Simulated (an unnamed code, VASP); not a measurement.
One calculation of CdAu3, two programs

```
CELL_PARAMETERS angstrom
-2.09973 2.09973 4.10806
2.09973 -2.09973 4.10806
2.09973 2.09973 -4.10806
ATOMIC_POSITIONS crystal
Cd 0.00000 0.00000 0.00000
Au 0.75000 0.25000 0.50000
Au 0.25000 0.75000 0.50000
Au 0.50000 0.50000 0.00000
```

Alike in both runs: task single point; functional RPBE; k mesh 4 × 4 × 4; occupations gaussian, width 0.1 eV; no spin polarisation.

|  | VASP | unnamed code |
| --- | --- | --- |
| version | VASP 6.6.1 | unnamed code |
| potentials or method | VASP PAW PBE potentials, release 64 (Cd, Au) | scalar-relativistic, plane waves, PAW |
| plane-wave cutoff (eV) | 520 | 420 |
| valence electrons in the cell | 45 | 77 |

```csv
,VASP,unnamed code,unnamed code less VASP
gap on the k mesh at the Fermi level (eV),none,none,-
pressure (GPa),7.2,7.0,-0.15
largest component of the traceless stress (GPa),0.59,0.52,-0.065
```

A gap of «none» marks a metal or a gap that the smearing closes. With one functional, cell and mesh, what is left measures potentials, basis and numerics. The two sets of potentials don't hold the same shells in valence.

Caveats: the k mesh is coarse (spacing up to 0.53 Å⁻¹), so the values aren't converged; the PAW data sets were made with another functional, which shifts forces and pressure a little (VASP). Spin-orbit coupling is left out, which matters for the levels of Au.

Run times:

|  | VASP | unnamed code |
| --- | --- | --- |
| wall time | not given | 13 s |
| run on | 1 core | 1 thread |
| processor | Intel Xeon Platinum 8559C (Emerald Rapids) | not recorded |
| launch command | `mpirun -np 1 vasp_std > vasp.out` | `dft run input.yaml --threads 1 --pin off --max-ram 1331MiB --backend cpu --events-out ev --progress --plain --runs-dir out` |

Each time is that of a single run on a shared host, so it is rough. A run may also have computed things that aren't shown. The unnamed code was a development build.
